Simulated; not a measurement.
Crystal: CdPbS2.

```
Pb Cd S
1.0
     4.09158    0.00000    0.00000
     0.00000    4.09158    0.00000
     0.00000    0.00000    5.79443
Pb Cd S
1 1 2
Direct
  0.50000 0.50000 0.50000
  0.00000 0.00000 0.00000
  0.50000 0.50000 0.00000
  0.00000 0.00000 0.50000
```

The cell comes from a database or a generator and needn't be the stable form of this composition.

Base run:

```yaml
Program: an electronic-structure code
Functional: r2SCAN
Potentials_or_basis: all-electron LAPW, scalar-relativistic
Cutoff: 173 eV (chosen from the basis error)
Basis_error_allowed: 0.002 eV/atom
k_mesh: 7 × 7 × 5
Occupations: fermi-dirac, width 0.05 eV
Spin: no spin polarisation
```

Its results: pressure -1.8 GPa.

Question: The run is repeated on the same cell with these changes: functional from r2SCAN to LDA. What comes out?

Answer: Pressure -5.6 GPa.

Wall time of the runs with 4 atoms in the input: LDA band structure, 20 s; r2SCAN band structure, 23 s. They ran on 2 threads of Arm Neoverse V1. This isn't a like-for-like benchmark. The hosts were shared, so the times are rough. The program was a development build.
